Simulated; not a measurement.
**BAs: sliding across a plane**

Aim: for BAs, slide the crystal rigidly across a (1 -1 1) plane.

Program: an electronic-structure code. Level of theory: DFT LDA, scalar-relativistic, plane waves, PAW. These are calculated values, not measurements.

### Step 1. The system as given

Symmetry: F-43m, No. 216, cubic system. The conventional cell has a = 4.777 Å, b = 4.777 Å, c = 4.777 Å, α = 90.00°, β = 90.00°, γ = 90.00°. B (site symmetry -43m) is surrounded by 4 As at 2.07 Å. As (site symmetry -43m) is surrounded by 4 B at 2.07 Å.

Structure file:

```
B As
1.0
     2.38850   -2.38850    0.00000
     2.38850    0.00000   -2.38850
     4.77700    4.77700    4.77700
B As
3 3
Cartesian
  4.7770 0.0000 0.0000
  0.0000 0.0000 0.0000
  4.7770 2.3885 2.3885
  3.5827 -1.1943 -1.1943
  8.3598 1.1943 1.1943
  3.5828 1.1943 1.1943
```

No relaxation comes first: the listed cell is the starting point.

### Step 2. The reference cell

The cell is repeated 3 times, 6 atoms in all. Reference values: F = -14770.5572 eV; pressure -3.93 GPa; largest force 0.001 eV/Å; gap on the mesh 1.24 eV. It was computed beforehand with the settings of the runs below.

### Step 3. Setting up sliding across a plane

The cut lies on the cell's a–b face, a (1 -1 1) plane of area 9.88 Å², between layers 2.07 Å apart (As below, B above); the cell is 8.3 Å thick. Vector c is tilted by f times 1·a + 0·b (length 3.378 Å) with the atoms' Cartesian places fixed: one unrelaxed fault per cell.

### Step 4. Point f = 0.200

Input file input.yaml:

```yaml
crystal:
  lattice:
    - [2.3885, -2.3885, 0.0]
    - [2.3885, 0.0, -2.3885]
    - [5.2547, 4.2993, 4.777]
  atoms:
    - { symbol: B, position: [0.64166, 0.6666666667, 0.1250333333] }
    - { symbol: B, position: [-0.15834, 0.0, 0.7917] }
    - { symbol: B, position: [0.24166, 0.3333333333, 0.4583666667] }
    - { symbol: As, position: [0.49166, 0.6666666667, 0.8750333333] }
    - { symbol: As, position: [0.89166, 1.0, 0.5417] }
    - { symbol: As, position: [0.29166, 0.3333333333, 0.2083666667] }
basis:
  ecutwfc: 420
kpoints:
  mp_grid: { grid: [9, 9, 4] }
hamiltonian:
  xc: lda
scf:
  occupations: { method: gaussian, width: 0.05 }
output:
  forces: true
  stress: true
  eigenvalues: true
```

Launch:

```console
> dft run input.yaml --threads 2 --pin off --max-ram 5120MiB --backend cpu --events-out ev --progress --plain --runs-dir out
```

Standard output, shortened:

```text
Warning: RAYON_NUM_THREADS=2 ignored (pool sized by the plan → 2); use --threads N
[...]
Pseudopotentials: kind: paw
Pseudopotential: B, paw, valence charge 3, recommended cutoff 420 eV (normal), B.paw
Pseudopotential: As, paw, valence charge 15, recommended cutoff 420 eV (normal), As.paw
Functional definition: SPW92
[...]
Crystal: 6 atoms, lattice volume = 81.757 Å³
Basis set: ecut = 420 eV, 1613 PW (Γ)
Bands: 33, of which v1, the nominal top of the filled ones, is band 27 counted from 1 (26 counted from 0)
Symmetry: 1 space group operations
Space group: P1 (ITA 1), of the structure as read, at distance tolerance 4.3e-5 Å
k-points: 163 of 324 (time reversal used)
[...]
SCF iter   1: F=—  HF=-14770.064278 eV  |F-HF|=—  |Δ(HF+E_count)|=         —  Δρ=7.21e-3  dr2=4.31e-2  ethr=1.77e-3  ⟨swp⟩=5.9  Hψ=21924  notcnv=0  defer=1
[...]
SCF iter   7: F=-14770.048887 eV  HF=-14770.048887 eV  |F-HF|=3.74e-9  |Δ(HF+E_count)|=   2.20e-8  Δρ=2.00e-6  dr2=5.12e-9  ethr=1.85e-10  ⟨swp⟩=6.4  Hψ=19568  notcnv=0
[...]
SCF converged after 7 iterations
Free energy (F): -14770.048887 eV
[...]
E sigma→0 (E₀):  -14770.048734 eV
Entropy (-TS):   -0.000306 eV (-0.051 meV/atom)
Fermi energy:    11.287651 eV
[...]
--- Forces (eV/Å), atoms counted from 1 ---
  atom   1  B     -1.01718689     0.76938557    -0.17153086
  atom   2  B     -0.16878490     0.11869321    -0.14491494
  atom   3  B     -0.14076510     0.17530525     0.05781962
  atom   4  As     1.13389074    -0.86148510     0.14395760
  atom   5  As     0.13451840    -0.17651009    -0.04138647
  atom   6  As     0.05832522    -0.02538331     0.15605440
[...]
--- Stress (GPa, compression-positive) ---
      -11.640491       0.668200      -3.257437
        0.668200       1.420513       4.068586
       -3.257437       4.068586      -2.317635
  P = ⅓ Tr σ = -4.1792 GPa (-41.792 kbar)
--- Band table (eV; the first three rows and the last of 163) ---
[...]
```

It took 27 s on 2 threads of Intel Xeon at 2.50GHz (Skylake/Cascade Lake), shared host; peak memory 0.59 GiB.

### Step 5. A further run, with the input changed

Edit input.yaml of step 4 so:

```diff
@@ -2,5 +2,5 @@
   lattice:
-    - [2.3885, -2.3885, 0.0]
-    - [2.3885, 0.0, -2.3885]
-    - [5.2547, 4.2993, 4.777]
+    - [1.9108, -1.9108, 0.0]
+    - [1.9108, 0.0, -1.9108]
+    - [4.20376, 3.43944, 3.8216]
   atoms:
@@ -20,5 +20,6 @@
   occupations: { method: gaussian, width: 0.05 }
+  max_iter: 100
 output:
   forces: true
+  eigenvalues: true
   stress: true
-  eigenvalues: true
```

Launch:

```console
> dft run input.yaml --threads 2 --pin off --max-ram 5120MiB --backend cpu --events-out ev --progress --plain --runs-dir out
```

Standard output, shortened:

```text
Warning: RAYON_NUM_THREADS=2 ignored (pool sized by the plan → 2); use --threads N
[...]
[... 4 set-up lines as earlier in the session ...]
[...]
Crystal: 6 atoms, lattice volume = 41.860 Å³
Basis set: ecut = 420 eV, 825 PW (Γ)
Bands: 33, of which v1, the nominal top of the filled ones, is band 27 counted from 1 (26 counted from 0)
[... 1 set-up line as earlier in the session ...]
Space group: P1 (ITA 1), of the structure as read, at distance tolerance 3.5e-5 Å
k-points: 163 of 324 (time reversal used)
[...]
SCF iter   1: F=—  HF=-14747.726724 eV  |F-HF|=—  |Δ(HF+E_count)|=         —  Δρ=1.88e-2  dr2=9.99e-2  ethr=1.77e-3  ⟨swp⟩=6.5  Hψ=23303  notcnv=0  defer=13
[...]
SCF iter   7: F=-14747.681045 eV  HF=-14747.681045 eV  |F-HF|=2.20e-9  |Δ(HF+E_count)|=   5.91e-8  Δρ=3.62e-6  dr2=3.73e-9  ethr=1.83e-10  ⟨swp⟩=2.6  Hψ=20604  notcnv=0
[...]
SCF converged after 7 iterations
Free energy (F): -14747.681045 eV
[...]
E sigma→0 (E₀):  -14747.680992 eV
Entropy (-TS):   -0.000105 eV (-0.018 meV/atom)
Fermi energy:    25.013398 eV
[...]
--- Forces (eV/Å), atoms counted from 1 ---
  atom   1  B     -1.93446144    -1.74782038    -1.80199625
  atom   2  B      0.26893241    -0.08550738    -0.12862057
  atom   3  B     -0.02131506     0.26715807     0.17774556
  atom   4  As     1.82183743     1.52005311     1.39364953
  atom   5  As     0.01244994    -0.26423329    -0.19103631
  atom   6  As    -0.14744816     0.31034633     0.55025893
[...]
--- Stress (GPa, compression-positive) ---
      312.448993      -7.300553     -11.142285
       -7.300553     327.175555       5.747636
      -11.142285       5.747635     328.971950
  P = ⅓ Tr σ = 322.8655 GPa (3228.655 kbar)
--- Band table (eV; the first three rows and the last of 163) ---
[...]
```

Wall time 19 s (2 threads of Intel Xeon at 2.50GHz (Skylake/Cascade Lake), shared host); peak memory 0.44 GiB.

### Step 6. Checking the result

The program finished normally. It gives a pressure of 323 GPa, far from the sound run.

The structure was scaled down until the atoms press into each other. The shortest distance in the input is 1.65 Å, between atoms 3 (B) and 5 (As).

Fix: use the intended lattice or bond lengths.

| run | ending | energy change | pressure (GPa) | gap (eV) | force (eV/Å) | cycles | time |
| --- | --- | --- | --- | --- | --- | --- | --- |
| step 4 | converged | 0 | -4.2 | 0.00 | 1.43 | 7 | 27 s |
| altered | converged | +3.73 eV/atom | 322.9 | 0.00 | 3.17 | 7 | 19 s |

Changing the structure moves the energy by +3.73 eV/atom, and the pressure goes from -4.2 to 322.9 GPa and the largest force goes from 1.43 to 3.17 eV/Å.

### Step 7. Point f = 0.400

Input file input.yaml:

```yaml
crystal:
  lattice:
    - [2.3885, -2.3885, 0.0]
    - [2.3885, 0.0, -2.3885]
    - [5.7324, 3.8216, 4.777]
  atoms:
    - { symbol: B, position: [0.6166533333, 0.6666666667, 0.1250333333] }
    - { symbol: B, position: [-0.31668, 0.0, 0.7917] }
    - { symbol: B, position: [0.1499866667, 0.3333333333, 0.4583666667] }
    - { symbol: As, position: [0.3166533333, 0.6666666667, 0.8750333333] }
    - { symbol: As, position: [0.78332, 1.0, 0.5417] }
    - { symbol: As, position: [0.2499866667, 0.3333333333, 0.2083666667] }
basis:
  ecutwfc: 420
kpoints:
  mp_grid: { grid: [9, 9, 4] }
hamiltonian:
  xc: lda
scf:
  occupations: { method: gaussian, width: 0.05 }
output:
  forces: true
  stress: true
  eigenvalues: true
```

Launch:

```console
> dft run input.yaml --threads 2 --pin off --max-ram 5120MiB --backend cpu --events-out ev --progress --plain --runs-dir out
```

Standard output, shortened:

```text
Warning: RAYON_NUM_THREADS=2 ignored (pool sized by the plan → 2); use --threads N
[...]
[... 4 set-up lines as earlier in the session ...]
[...]
Crystal: 6 atoms, lattice volume = 81.757 Å³
Basis set: ecut = 420 eV, 1607 PW (Γ)
Bands: 33, of which v1, the nominal top of the filled ones, is band 27 counted from 1 (26 counted from 0)
[... 2 set-up lines as earlier in the session ...]
k-points: 163 of 324 (time reversal used)
[...]
SCF iter   1: F=—  HF=-14768.961474 eV  |F-HF|=—  |Δ(HF+E_count)|=         —  Δρ=8.07e-3  dr2=6.18e-2  ethr=1.77e-3  ⟨swp⟩=5.8  Hψ=22078  notcnv=0  defer=1
[...]
SCF iter   9: F=-14768.941364 eV  HF=-14768.941364 eV  |F-HF|=1.88e-8  |Δ(HF+E_count)|=   9.06e-8  Δρ=4.33e-6  dr2=2.49e-8  ethr=1.85e-10  ⟨swp⟩=8.7  Hψ=22596  notcnv=0
[...]
SCF converged after 9 iterations
Free energy (F): -14768.941364 eV
[...]
E sigma→0 (E₀):  -14768.941060 eV
Entropy (-TS):   -0.000608 eV (-0.101 meV/atom)
Fermi energy:    10.809947 eV
[...]
--- Forces (eV/Å), atoms counted from 1 ---
  atom   1  B     -0.60832769     1.04938591     0.15200988
  atom   2  B     -0.07747501     0.06137458    -0.33503497
  atom   3  B     -0.02563625     0.21058835     0.28471585
  atom   4  As     0.77390647    -0.96290742    -0.17364025
  atom   5  As     0.00112637    -0.23515497    -0.21121054
  atom   6  As    -0.06360007    -0.12329315     0.28316585
[...]
--- Stress (GPa, compression-positive) ---
      -12.625563       1.879954      -0.080012
        1.879955      -1.232909       6.164635
       -0.080012       6.164634       1.630372
  P = ⅓ Tr σ = -4.0760 GPa (-40.760 kbar)
--- Band table (eV; the first three rows and the last of 163) ---
[...]
```

Run time: 35 s. Hardware: 2 threads of Intel Xeon at 2.50GHz (Skylake/Cascade Lake), shared host; peak memory 0.59 GiB.

### Step 8. Point f = 0.100

Input file input.yaml:

```yaml
crystal:
  lattice:
    - [2.3885, -2.3885, 0.0]
    - [2.3885, 0.0, -2.3885]
    - [5.01585, 4.53815, 4.777]
  atoms:
    - { symbol: B, position: [0.6541633333, 0.6666666667, 0.1250333333] }
    - { symbol: B, position: [-0.07917, 0.0, 0.7917] }
    - { symbol: B, position: [0.2874966667, 0.3333333333, 0.4583666667] }
    - { symbol: As, position: [0.5791633333, 0.6666666667, 0.8750333333] }
    - { symbol: As, position: [0.94583, 1.0, 0.5417] }
    - { symbol: As, position: [0.3124966667, 0.3333333333, 0.2083666667] }
basis:
  ecutwfc: 420
kpoints:
  mp_grid: { grid: [9, 9, 4] }
hamiltonian:
  xc: lda
scf:
  occupations: { method: gaussian, width: 0.05 }
output:
  forces: true
  stress: true
  eigenvalues: true
```

Launch:

```console
> dft run input.yaml --threads 2 --pin off --max-ram 5120MiB --backend cpu --events-out ev --progress --plain --runs-dir out
```

Standard output, shortened:

```text
[...]
SCF converged after 6 iterations
Free energy (F): -14770.428783 eV
[...]
E sigma→0 (E₀):  -14770.428783 eV
Fermi energy:    11.466261 eV
[...]
--- Forces (eV/Å), atoms counted from 1 ---
  atom   1  B     -0.51507456     0.40232068    -0.06931355
  atom   2  B     -0.09304485     0.07992783    -0.04021890
  atom   3  B     -0.08478480     0.09350301     0.01408608
  atom   4  As     0.58230018    -0.46832322     0.06044325
  atom   5  As     0.08342173    -0.09390727    -0.01045279
  atom   6  As     0.02716746    -0.01349513     0.04545751
[...]
--- Stress (GPa, compression-positive) ---
       -7.731091       0.131367      -1.902159
        0.131367      -0.817598       1.986567
       -1.902159       1.986567      -3.535901
  P = ⅓ Tr σ = -4.0282 GPa (-40.282 kbar)
--- Band table (eV; the first three rows and the last of 163) ---
[...]
```

Wall time 33 s (2 threads of Intel Xeon at 2.50GHz (Skylake/Cascade Lake), shared host); peak memory 0.59 GiB.

### Step 9. f = 0.300

Input file input.yaml:

```yaml
crystal:
  lattice:
    - [2.3885, -2.3885, 0.0]
    - [2.3885, 0.0, -2.3885]
    - [5.49355, 4.06045, 4.777]
  atoms:
    - { symbol: B, position: [0.6291566667, 0.6666666667, 0.1250333333] }
    - { symbol: B, position: [-0.23751, 0.0, 0.7917] }
    - { symbol: B, position: [0.1958233333, 0.3333333333, 0.4583666667] }
    - { symbol: As, position: [0.4041566667, 0.6666666667, 0.8750333333] }
    - { symbol: As, position: [0.83749, 1.0, 0.5417] }
    - { symbol: As, position: [0.2708233333, 0.3333333333, 0.2083666667] }
basis:
  ecutwfc: 420
kpoints:
  mp_grid: { grid: [9, 9, 4] }
hamiltonian:
  xc: lda
scf:
  occupations: { method: gaussian, width: 0.05 }
output:
  forces: true
  stress: true
  eigenvalues: true
```

Launch:

```console
> dft run input.yaml --threads 2 --pin off --max-ram 5120MiB --backend cpu --events-out ev --progress --plain --runs-dir out
```

Standard output, shortened:

```text
[...]
SCF converged after 7 iterations
Free energy (F): -14769.490827 eV
[...]
E sigma→0 (E₀):  -14769.490691 eV
Entropy (-TS):   -0.000272 eV (-0.045 meV/atom)
Fermi energy:    11.022170 eV
[...]
--- Forces (eV/Å), atoms counted from 1 ---
  atom   1  B     -1.12271609     1.07080519    -0.10232576
  atom   2  B     -0.15290795     0.09897348    -0.25358730
  atom   3  B     -0.10982751     0.22356480     0.15531139
  atom   4  As     1.27374522    -1.10878988     0.06726250
  atom   5  As     0.09540271    -0.23269333    -0.11565510
  atom   6  As     0.01629728    -0.05184021     0.24899659
[...]
--- Stress (GPa, compression-positive) ---
      -13.872748       1.472852      -2.935821
        1.472851       1.731368       5.854476
       -2.935821       5.854476      -0.456971
  P = ⅓ Tr σ = -4.1995 GPa (-41.995 kbar)
--- Band table (eV; the first three rows and the last of 163) ---
[...]
```

Run time: 30 s. Hardware: 2 threads of Intel Xeon at 2.50GHz (Skylake/Cascade Lake), shared host; peak memory 0.58 GiB.

### Step 10. Point f = 0.500

Input file input.yaml:

```yaml
crystal:
  lattice:
    - [2.3885, -2.3885, 0.0]
    - [2.3885, 0.0, -2.3885]
    - [5.97125, 3.58275, 4.777]
  atoms:
    - { symbol: B, position: [0.60415, 0.6666666667, 0.1250333333] }
    - { symbol: B, position: [-0.39585, 0.0, 0.7917] }
    - { symbol: B, position: [0.10415, 0.3333333333, 0.4583666667] }
    - { symbol: As, position: [0.22915, 0.6666666667, 0.8750333333] }
    - { symbol: As, position: [0.72915, 1.0, 0.5417] }
    - { symbol: As, position: [0.22915, 0.3333333333, 0.2083666667] }
basis:
  ecutwfc: 420
kpoints:
  mp_grid: { grid: [9, 9, 4] }
hamiltonian:
  xc: lda
scf:
  occupations: { method: gaussian, width: 0.05 }
output:
  forces: true
  stress: true
  eigenvalues: true
```

Launch:

```console
> dft run input.yaml --threads 2 --pin off --max-ram 5120MiB --backend cpu --events-out ev --progress --plain --runs-dir out
```

Standard output, shortened:

```text
Warning: crystal.symmetry: narrowed to the stabiliser of the k-point mesh — unitary ops 2 → 1; excluded 1 operation that carries a point of the 9×9×4 mesh (shift [0, 0, 0]) off the mesh (the run samples exactly the mesh kpoints.mp_grid names, as under crystal.symmetry.detect: false, and [...]
Warning: RAYON_NUM_THREADS=2 ignored (pool sized by the plan → 2); use --threads N
[...]
[... 4 set-up lines as earlier in the session ...]
[...]
Crystal: 6 atoms, lattice volume = 81.757 Å³
Basis set: ecut = 420 eV, 1599 PW (Γ)
Bands: 33, of which v1, the nominal top of the filled ones, is band 27 counted from 1 (26 counted from 0)
[... 1 set-up line as earlier in the session ...]
k-points: 163 of 324 (time reversal used)
[...]
SCF iter   1: F=—  HF=-14768.713709 eV  |F-HF|=—  |Δ(HF+E_count)|=         —  Δρ=8.32e-3  dr2=6.57e-2  ethr=1.77e-3  ⟨swp⟩=5.8  Hψ=22133  notcnv=0  defer=2
[...]
SCF iter   9: F=-14768.692250 eV  HF=-14768.692250 eV  |F-HF|=2.34e-8  |Δ(HF+E_count)|=   9.14e-8  Δρ=4.16e-6  dr2=3.03e-8  ethr=1.85e-10  ⟨swp⟩=8.7  Hψ=23134  notcnv=0
[...]
SCF converged after 9 iterations
Free energy (F): -14768.692250 eV
[...]
E sigma→0 (E₀):  -14768.691596 eV
Entropy (-TS):   -0.001307 eV (-0.218 meV/atom)
Fermi energy:    10.779298 eV
[...]
--- Forces (eV/Å), atoms counted from 1 ---
  atom   1  B      0.36629215     0.37155537     0.32583472
  atom   2  B     -0.00292842    -0.00019619    -0.39283250
  atom   3  B      0.11130680     0.11076173     0.34346568
  atom   4  As    -0.19640572    -0.20484661    -0.32127283
  atom   5  As    -0.13672645    -0.13511719    -0.24101269
  atom   6  As    -0.14154253    -0.14216133     0.28582609
[...]
--- Stress (GPa, compression-positive) ---
       -7.245856       1.977065       3.800154
        1.977065      -7.137397       3.923934
        3.800154       3.923934       2.541399
  P = ⅓ Tr σ = -3.9473 GPa (-39.473 kbar)
--- Band table (eV; the first three rows and the last of 163) ---
[...]
```

Wall time 33 s (2 threads of Intel Xeon at 2.50GHz (Skylake/Cascade Lake), shared host); peak memory 0.59 GiB.

### Step 11. The scan collected

All points in order; energies are free energies above the reference cell:

```csv
f,γ (mJ/m²),shear traction (GPa),gap on the mesh (eV)
0.000,0,0.0,1.24
0.100,208,12.3,0.72
0.200,824,23.6,0.00
0.300,1729,28.9,0.00
0.400,2620,21.4,0.00
0.500,3024,0.1,0.00
```

Not run, since symmetry makes them alike: 0.600 repeats 0.400, 0.800 repeats 0.200, 0.700 repeats 0.300, 0.900 repeats 0.100. Energy, pressure and gap are the same there.

Where the gap reads zero, the mesh chosen for the insulator is on the coarse side.

### Step 12. Outcome

| quantity | value |
| --- | --- |
| highest fault energy sampled | 3024 mJ/m² at f = 0.500 |
| largest shear traction sampled | 28.9 GPa |
| step 5, run with an altered structure (against step 4) | converged, 7 SCF cycles; not a sound result |

In words: The highest point computed is 3024 mJ/m², at f = 0.500; the true top can lie between points. Nothing is relaxed, so these energies are upper bounds; letting the layers move apart would lower them. The gap on the mesh, 1.24 eV at the start, reads zero at f = 0.200.
